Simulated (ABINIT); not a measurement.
# MnSe (F-43m) in ABINIT: settings compared

One crystal, MnSe, is run at these levels: PBEsol, LDA; tasks: band structure, equation of state.

All numbers are computed with ABINIT 10.8.3 (patched build); they aren't measurements. Logs are shortened: lines on timing, memory, paths and dates and some standing lists are left out, and cuts for length are marked. The log counts tension as positive stress, the text compression.

**1. Starting point**

The structure is cubic, space group F-43m (No. 216). Conventional cell: a = 5.820 Å, b = 5.820 Å, c = 5.820 Å, α = 90.00°, β = 90.00°, γ = 90.00°. Around Se (site symmetry -43m) lie 4 Mn at 2.52 Å. Mn (site symmetry -43m) is surrounded by 4 Se at 2.52 Å.

**2. Band structure, PBEsol, collinear spin, ferromagnetic start**

Contents of run.abi:

```
# Datasets: ground state, then fixed potential
ndtset 2

# Pseudopotentials
pp_dirpath "./"
pseudos "Se.upf, Mn.upf"

# Structure
acell 7.7769060755 7.7769060755 7.7769060755
rprim
     0.0000000000     0.7071067812     0.7071067812
     0.7071067812     0.0000000000     0.7071067812
     0.7071067812     0.7071067812     0.0000000000
ntypat 2
znucl 34 25
natom 2
typat 1 2
xred
     0.7500000000     0.7500000000     0.7500000000
     0.0000000000     0.0000000000     0.0000000000

# Plane-wave basis
ecut 48.0

# Exchange and correlation
ixc -116133

# Bands and occupations
occopt 3
tsmear 0.00183747

# Spin
nsppol 2
spinat
     0.0000000000     0.0000000000     0.0000000000
     0.0000000000     0.0000000000     4.0000000000

# SCF cycle
nstep 100

# Output
iomode 3
prtwf 0
prteig 0
prtebands 0
enunit 1
prtden1 1

# Dataset 1
kptopt1 1
ngkpt1 8 8 8
nshiftk1 1
shiftk1 0.0 0.0 0.0
nband1 21
tolvrs1 1.0e-10

# Dataset 2: bands along G-X-W-K-G-L-U-W-L-K
iscf2 -2
getden2 1
nband2 27
nbdbuf2 4
tolwfr2 1.0e-11
kptopt2 -9
ndivsm2 8
prteig2 1
prtvol2 -3
kptbounds2
     0.0000000000     0.0000000000     0.0000000000
     0.5000000000     0.0000000000     0.5000000000
     0.5000000000     0.2500000000     0.7500000000
     0.3750000000     0.3750000000     0.7500000000
     0.0000000000     0.0000000000     0.0000000000
     0.5000000000     0.5000000000     0.5000000000
     0.6250000000     0.2500000000     0.6250000000
     0.5000000000     0.2500000000     0.7500000000
     0.5000000000     0.5000000000     0.5000000000
     0.3750000000     0.3750000000     0.7500000000
```

Potentials or basis: PseudoDojo NC SR PBEsol v0.4.1 standard.

Started as:

```
$ mpirun --bind-to none -np 4 abinit run.abi > log 2>&1
```

run.abo:

```text
.Version 10.8.3 of ABINIT
 DATASET    1 : space group F-4 3 m (#216); Bravais cF (face-center cubic)
================================================================================
 Values of the parameters that define the memory need for DATASET  1.
     intxc =       0    ionmov =       0      iscf =       7    lmnmax =       6
     lnmax =       6     mgfft =      50  mpssoang =       3    mqgrid =    3001
     natom =       2  nloc_mem =       1    nspden =       2   nspinor =       1
    nsppol =       2      nsym =      24    n1xccc =    2501    ntypat =       2
    occopt =       3   xclevel =       2
       mpw =        5308          nfft =      125000          nkpt =          29
================================================================================
================================================================================

 DATASET    2 : space group F-4 3 m (#216); Bravais cF (face-center cubic)
================================================================================
 Values of the parameters that define the memory need for DATASET  2.
     intxc =       0    ionmov =       0      iscf =      -2    lmnmax =       6
     lnmax =       6     mgfft =      50  mpssoang =       3    mqgrid =    3001
     natom =       2  nloc_mem =       1    nspden =       2   nspinor =       1
    nsppol =       2      nsym =      24    n1xccc =    2501    ntypat =       2
    occopt =       3   xclevel =       2
       mpw =        5314          nfft =      125000          nkpt =         139
================================================================================
================================================================================

--------------------------------------------------------------------------------
------------- Echo of variables that govern the present computation ------------
--------------------------------------------------------------------------------
 -outvars: echo values of preprocessed input variables --------
            acell      7.7769060755E+00  7.7769060755E+00  7.7769060755E+00 Bohr
              amu      7.89600000E+01  5.49380500E+01
             ecut      4.80000000E+01 Hartree
           enunit           1
           getden1          0
           getden2          1
             iscf1          7
             iscf2         -2
              ixc     -116133
           jdtset        1    2
           kptopt1          1
           kptopt2         -9
         kptrlatt        8    0    0      0    8    0      0    0    8
[... 3103 lines left out ...]
  15.32314   16.19214   16.20624
 kpt#   4, nband= 27, wtk=  1.00000, kpt=  0.0652  0.0000  0.0652 (reduced coord)
 -76.90436  -45.91983  -45.91980  -45.91980  -43.11216  -43.11211  -43.11211  -43.10696
[... 663 lines left out ...]
 kpt# 137, nband= 27, wtk=  1.00000, kpt=  0.3929  0.3929  0.7143 (reduced coord)
 -76.90427  -45.92047  -45.92010  -45.91992  -43.11358  -43.11276  -43.11253  -43.10686
 -43.10684   -8.47901   -0.56187    0.08769    0.43902    1.26181    1.44432    1.81480
   2.32440    3.15160    8.06986   10.15600   12.21331   12.62333   13.43335   15.66326
  18.48128   19.60386   20.04488
 kpt# 138, nband= 27, wtk=  1.00000, kpt=  0.3839  0.3839  0.7321 (reduced coord)
 -76.90427  -45.92048  -45.92010  -45.91993  -43.11360  -43.11277  -43.11254  -43.10686
 -43.10684   -8.46780   -0.59935    0.15087    0.46130    1.25069    1.44997    1.81026
   2.28002    3.07441    7.98973   10.07100   12.46266   12.82731   13.31020   15.75115
  18.72888   19.86902   20.05509
 kpt# 139, nband= 27, wtk=  1.00000, kpt=  0.3750  0.3750  0.7500 (reduced coord)
 -76.90427  -45.92049  -45.92009  -45.91994  -43.11362  -43.11276  -43.11255  -43.10686
 -43.10684   -8.46076   -0.64436    0.21651    0.47931    1.25441    1.45792    1.78752
   2.27625    3.00676    7.91519    9.94267   12.64889   12.99827   13.31514   15.89719
  18.75998   19.68814   20.03973
 Eigenvalues (   eV  ) for nkpt= 139  k points, SPIN DOWN:
 kpt#   1, nband= 27, wtk=  1.00000, kpt=  0.0000  0.0000  0.0000 (reduced coord)
 -72.67618  -43.09179  -43.09179  -43.09179  -43.08201  -43.08201  -41.44700  -41.44700
 -41.44700   -9.00700    1.76848    1.76848    1.76848    5.50682    5.50682    6.21371
   7.71110    7.71110    7.71110   11.15178   11.15178   11.15178   15.91972   16.27427
  16.27805   16.97782   16.97782
 kpt#   2, nband= 27, wtk=  1.00000, kpt=  0.0217  0.0000  0.0217 (reduced coord)
 -72.67618  -43.09179  -43.09179  -43.09178  -43.08202  -43.08201  -41.44702  -41.44701
 -41.44701   -9.00382    1.75284    1.76772    1.76772    5.50240    5.50833    6.23185
   7.69779    7.69779    7.71563   11.12853   11.17059   11.17059   15.91749   16.09799
  16.27668   16.99612   17.05815
 kpt#   3, nband= 27, wtk=  1.00000, kpt=  0.0435  0.0000  0.0435 (reduced coord)
 -72.67618  -43.09177  -43.09177  -43.09174  -43.08202  -43.08201  -41.44710  -41.44704
 -41.44704   -8.99432    1.70709    1.76548    1.76548    5.48926    5.51285    6.28423
   7.65881    7.65881    7.72947   11.06165   11.22614   11.22614   15.61207   16.12207
  16.28327   17.05090   17.05095
 kpt#   4, nband= 27, wtk=  1.00000, kpt=  0.0652  0.0000  0.0652 (reduced coord)
 -72.67617  -43.09173  -43.09173  -43.09168  -43.08202  -43.08201  -41.44724  -41.44710
[... 664 lines left out ...]
 -72.67606  -43.09063  -43.09047  -43.08890  -43.08217  -43.08198  -41.45253  -41.44993
 -41.44893   -8.28004    0.25714    0.80151    1.73909    4.86550    5.54440    5.56747
   6.18608    6.40077    9.47557   11.26389   13.02182   13.54228   14.46437   16.58311
  19.15037   20.39204   20.65001
 kpt# 138, nband= 27, wtk=  1.00000, kpt=  0.3839  0.3839  0.7321 (reduced coord)
 -72.67606  -43.09059  -43.09044  -43.08888  -43.08218  -43.08197  -41.45256  -41.44998
 -41.44900   -8.26967    0.24305    0.81646    1.72910    4.82742    5.54631    5.55793
   6.17064    6.36047    9.43066   11.21609   13.20791   13.72585   14.38279   16.66956
  19.40895   20.46770   20.49096
 kpt# 139, nband= 27, wtk=  1.00000, kpt=  0.3750  0.3750  0.7500 (reduced coord)
 -72.67606  -43.09056  -43.09042  -43.08888  -43.08219  -43.08196  -41.45259  -41.44998
 -41.44907   -8.26316    0.20089    0.87411    1.71940    4.80154    5.52222    5.57634
   6.16451    6.32075    9.38255   11.12458   13.35399   13.88361   14.41129   16.80550
  19.44706   20.26143   20.58046

== END DATASET(S) ==============================================================
================================================================================

 -outvars: echo values of variables after computation  --------
            acell      7.7769060755E+00  7.7769060755E+00  7.7769060755E+00 Bohr
           etotal1    -2.2991064487E+02
            fcart1    -0.0000000000E+00 -0.0000000000E+00 -0.0000000000E+00
                      -0.0000000000E+00 -0.0000000000E+00 -0.0000000000E+00
            rprim      0.0000000000E+00  7.0710678120E-01  7.0710678120E-01
                       7.0710678120E-01  0.0000000000E+00  7.0710678120E-01
                       7.0710678120E-01  7.0710678120E-01  0.0000000000E+00
           strten1     1.2636798248E-06  1.2636798248E-06  1.2636798248E-06
                       0.0000000000E+00  0.0000000000E+00  0.0000000000E+00
           xangst      4.3649999971E+00  4.3649999971E+00  4.3649999971E+00
                       0.0000000000E+00  0.0000000000E+00  0.0000000000E+00
             xred      7.5000000000E-01  7.5000000000E-01  7.5000000000E-01
                       0.0000000000E+00  0.0000000000E+00  0.0000000000E+00
 Calculation completed.
```

Wall time 3.5 min (4 MPI ranks of Intel Xeon 6975P-C (Granite Rapids), shared host); peak memory 1 GiB.

What came out:

- Free energy: -6256.1874 eV
- Pressure: 0.0 GPa
- Band gap on the k mesh: none (metal or under the smearing width)
- Net moment: 4.89 μB per cell
- Site moments: Se +0.07; Mn +4.08 μB
- Valence electrons inside the program's atomic spheres: Se 13.30; Mn 12.79

Levels at the corners of the path, in eV from the Fermi level:
Spin up:
| point | band 14 | band 15 | band 16 | band 17 | band 18 | band 19 | band 20 | band 21 | band 22 | band 23 |
| --- | --- | --- | --- | --- | --- | --- | --- | --- | --- | --- |
| Γ | -3.34 | -3.34 | 0.30 | 0.30 | 0.30 | 0.55 | 5.40 | 5.40 | 5.40 | 10.30 |
| X | -3.30 | -3.18 | -2.90 | -2.22 | -2.22 | 2.32 | 3.80 | 9.17 | 10.32 | 10.32 |
| W | -3.35 | -3.10 | -3.07 | -2.81 | -1.93 | 4.50 | 5.68 | 6.06 | 6.84 | 10.73 |
| K | -3.47 | -3.27 | -2.94 | -2.45 | -1.72 | 3.19 | 5.22 | 7.92 | 8.27 | 8.59 |
| Γ | -3.34 | -3.34 | 0.30 | 0.30 | 0.30 | 0.55 | 5.40 | 5.40 | 5.40 | 10.30 |
| L | -3.26 | -3.26 | -3.07 | -0.76 | -0.76 | 2.42 | 5.86 | 5.86 | 6.80 | 10.02 |
| U | -3.47 | -3.27 | -2.94 | -2.45 | -1.72 | 3.19 | 5.22 | 7.92 | 8.27 | 8.59 |
| W | -3.35 | -3.10 | -3.07 | -2.81 | -1.93 | 4.50 | 5.68 | 6.06 | 6.84 | 10.73 |
| L | -3.26 | -3.26 | -3.07 | -0.76 | -0.76 | 2.42 | 5.86 | 5.86 | 6.80 | 10.02 |
| K | -3.47 | -3.27 | -2.94 | -2.45 | -1.72 | 3.19 | 5.22 | 7.92 | 8.27 | 8.59 |
Spin down:
| point | band 10 | band 11 | band 12 | band 13 | band 14 | band 15 | band 16 | band 17 |
| --- | --- | --- | --- | --- | --- | --- | --- | --- |
| Γ | -13.73 | -2.96 | -2.96 | -2.96 | 0.78 | 0.78 | 1.49 | 2.99 |
| X | -12.97 | -4.91 | -3.08 | -3.08 | -0.02 | 0.74 | 1.12 | 1.20 |
| W | -12.97 | -4.22 | -4.07 | -3.24 | 0.01 | 0.57 | 1.05 | 1.30 |
| K | -12.99 | -4.52 | -3.85 | -3.01 | 0.08 | 0.80 | 0.85 | 1.44 |
| Γ | -13.73 | -2.96 | -2.96 | -2.96 | 0.78 | 0.78 | 1.49 | 2.99 |
| L | -13.16 | -5.01 | -2.91 | -2.91 | 0.79 | 0.88 | 0.88 | 1.97 |
| U | -12.99 | -4.52 | -3.85 | -3.01 | 0.08 | 0.80 | 0.85 | 1.44 |
| W | -12.97 | -4.22 | -4.07 | -3.24 | 0.01 | 0.57 | 1.05 | 1.30 |
| L | -13.16 | -5.01 | -2.91 | -2.91 | 0.79 | 0.88 | 0.88 | 1.97 |
| K | -12.99 | -4.52 | -3.85 | -3.01 | 0.08 | 0.80 | 0.85 | 1.44 |

Caveat: a cell with one magnetic atom can't hold antiferromagnetic order, which such compounds often take; semilocal functionals often make such compounds metallic where correlation or magnetic order opens a gap, which also shifts bond lengths. With open d or f shells a metallic result of PBEsol can be an artefact of self-interaction; +U or a hybrid may open a gap.

**3. Equation of state, LDA, collinear spin, ferromagnetic start**

Contents of run.abi:

```
# Datasets: one volume each
ndtset 7
scalecart1 3*0.9795861087
scalecart2 3*0.9864848297
scalecart3 3*0.9932883884
scalecart4 3*1.0000000000
scalecart5 3*1.0066227096
scalecart6 3*1.0131594038
scalecart7 3*1.0196128224

# Pseudopotentials
pp_dirpath "./"
pseudos "Se.LDA_PW-JTH.xml, Mn.LDA_PW-JTH.xml"

# Structure
acell 7.7769060755 7.7769060755 7.7769060755
rprim
     0.0000000000     0.7071067812     0.7071067812
     0.7071067812     0.0000000000     0.7071067812
     0.7071067812     0.7071067812     0.0000000000
ntypat 2
znucl 34 25
natom 2
typat 1 2
xred
     0.7500000000     0.7500000000     0.7500000000
     0.0000000000     0.0000000000     0.0000000000

# Plane-wave basis
ecut 26.0
pawecutdg 48.0

# k points
kptopt 1
ngkpt 8 8 8
nshiftk 1
shiftk 0.0 0.0 0.0

# Exchange and correlation
ixc 7

# Bands and occupations
nband 16
occopt 3
tsmear 0.00183747

# Spin
nsppol 2
spinat
     0.0000000000     0.0000000000     0.0000000000
     0.0000000000     0.0000000000     4.0000000000

# SCF cycle
nstep 100
tolvrs 1.0e-9

# Output
iomode 3
prtwf 0
prtden 0
prteig 0
prtebands 0
enunit 2
```

Potentials or basis: JTH PAW LDA v2.0.

Started as:

```
$ mpirun --bind-to none -np 4 abinit run.abi > log 2>&1
```

It took 2 min on 4 MPI ranks of Intel Xeon 6975P-C (Granite Rapids), shared host; peak memory 0.76 GiB.

Results (log left out):

```
Equilibrium volume : 22.00 Å³/atom (rough: see the caveat)
Bulk modulus       : 16.5 GPa (rough)
```

Energy against volume, from the lowest point:
```tsv
volume (Å³/atom)	energy (meV/atom)
23.164	0.00
23.656	4.19
24.149	10.55
24.642	18.72
25.135	28.82
25.628	41.06
26.121	55.48
```

Caveat: pressures at fixed basis lie under the slope of the energies; the fit is doubtful: noisy points or a state that changes with volume; the minimum lies near or beyond the end of the volumes run.
